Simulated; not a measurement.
**Does relaxation matter for the field gradients of Na2CaMgP2O8?**

Start: a COD entry, taken as it stands.

```cif
data_Na2CaMgP2O8
_symmetry_space_group_name_H-M 'P2_1/c'
_symmetry_Int_Tables_number 14
_cell_length_a 9.1200
_cell_length_b 5.1980
_cell_length_c 13.3700
_cell_angle_alpha 90.000
_cell_angle_beta 90.780
_cell_angle_gamma 90.000
loop_
_atom_site_label
_atom_site_type_symbol
_atom_site_symmetry_multiplicity
_atom_site_Wyckoff_symbol
_atom_site_fract_x
_atom_site_fract_y
_atom_site_fract_z
Na1 Na 4 e 0.5812 0.2786 0.3986
Na5 Na 4 e 0.0835 0.7774 0.4101
Ca Ca 4 e 0.2373 0.3149 0.2494
Mg Mg 4 e 0.2526 0.2542 0.5018
P17 P 4 e 0.4137 0.7727 0.3695
P21 P 4 e 0.9185 0.2707 0.3654
O25 O 4 e 0.4024 0.6723 0.2633
O29 O 4 e 0.9236 0.1951 0.2558
O33 O 4 e 0.3348 0.0341 0.3811
O37 O 4 e 0.8319 0.5215 0.3812
O41 O 4 e 0.0758 0.3052 0.4068
O45 O 4 e 0.5752 0.8028 0.4014
O49 O 4 e 0.3410 0.5746 0.4386
O53 O 4 e 0.8455 0.0505 0.4242
```

One atom of each set is listed.

Computed with an electronic-structure code: DFT, PBE, plane waves and PAW, scalar-relativistic, 420 eV cutoff, Γ-centred 3×5×2 k-points, Fermi–Dirac smearing 0.02 eV.

The largest force at the start is 1.0 eV/Å. Relaxing the ions at fixed cell moves them by 0.220 Å at most (atom 49, O) and 0.115 Å rms.

```
site  moved (Å)                                                  first shell before                                                        first shell after  V_zz before (10²¹ V/m²)  η before
 Na1      0.158                              8 O at 2.24–2.74 Å; also 1 O at 3.08 Å                              5 O at 2.24–2.56 Å; also 3 O at 2.76–2.87 Å                    -1.44      0.21
 Na5      0.065                         9 O at 2.26–2.90 Å; also 2 O at 3.28–3.32 Å                                   9 O at 2.28–2.88 Å; also 1 O at 3.26 Å                    -1.00      0.31
  Ca      0.131                              9 O at 2.40–3.01 Å; also 1 O at 3.38 Å                                                       8 O at 2.34–2.70 Å                    -1.40      0.92
  Mg      0.049                                                  6 O at 2.04–2.12 Å                                                       6 O at 2.03–2.13 Å                    -0.46      0.90
 P17      0.065                                                  4 O at 1.51–1.55 Å                                                       4 O at 1.53–1.57 Å                    -1.59      0.41
 P21      0.035                                                  4 O at 1.52–1.54 Å                                                       4 O at 1.54–1.56 Å                    -1.62      0.57
 O25      0.172                       1 P at 1.51 Å, 1 Na at 2.24 Å, 1 Ca at 2.40 Å                            1 P at 1.53 Å, 1 Na at 2.24 Å, 1 Ca at 2.34 Å                     7.61      0.11
 O37      0.078  1 P at 1.54 Å, 1 Mg at 2.11 Å; also 1 Ca at 2.40 Å, 1 Na at 2.62 Å  1 P at 1.55 Å, 1 Mg at 2.11 Å, 1 Ca at 2.36 Å; also 2 Na at 2.56–2.80 Å                     8.35      0.14
 O45      0.084      1 P at 1.54 Å, 1 Mg at 2.04 Å, angle 153°; also 1 Na at 2.47 Å           1 P at 1.55 Å, 1 Mg at 2.03 Å, angle 146°; also 1 Na at 2.45 Å                     8.29      0.13
 O49      0.220      1 P at 1.54 Å, 1 Mg at 2.04 Å, angle 166°; also 1 Na at 2.40 Å                       1 P at 1.55 Å, 1 Mg at 2.04 Å; also 1 Na at 2.33 Å                     8.38      0.04
```

Q: What are V_zz and η after the relaxation?

A: 

```json
{"site": "Na1", "V_zz after": "-1.68", "η after": "0.34", "change of V_zz": "-0.24"}
{"site": "Na5", "V_zz after": "-0.87", "η after": "0.80", "change of V_zz": "+0.13"}
{"site": "Ca", "V_zz after": "-1.85", "η after": "0.40", "change of V_zz": "-0.45"}
{"site": "Mg", "V_zz after": "-0.61", "η after": "0.19", "change of V_zz": "-0.15"}
{"site": "P17", "V_zz after": "-1.32", "η after": "0.27", "change of V_zz": "+0.27"}
{"site": "P21", "V_zz after": "-1.43", "η after": "0.71", "change of V_zz": "+0.19"}
{"site": "O25", "V_zz after": "8.18", "η after": "0.07", "change of V_zz": "+0.57"}
{"site": "O37", "V_zz after": "8.81", "η after": "0.14", "change of V_zz": "+0.46"}
{"site": "O45", "V_zz after": "8.92", "η after": "0.10", "change of V_zz": "+0.63"}
{"site": "O49", "V_zz after": "8.82", "η after": "0.04", "change of V_zz": "+0.44"}
```

The largest change of V_zz is on O45, from 8.29 to 8.92. The whole tensor moves most on O25, by 1.36 along its most changed direction. In per cent, |V_zz| changes by -14 to +16 on Na, +32 on Ca, -17 to -12 on P, +5 to +8 on O (all sites that start above 0.5). Where |V_zz| stays above 0.1, η moves most on Mg, from 0.90 to 0.19. The table leaves out 4 of the 14 sites, with |V_zz| up to 8.85; their tensors move by 1.05 at most along any direction. The statements above cover all sites.

Run times: of two timed runs behind this (inputs of 56 atoms), the shorter took 48 s of wall time and the longer 4.5 min, on 4 threads of AMD EPYC 7R43 (Zen 3). Launch command: `dft run input.yaml --threads 4 --pin off --max-ram 8192MiB --backend cpu --events-out ev --progress --plain --runs-dir out`. The hosts were shared, so the times are rough. The program was a development build.
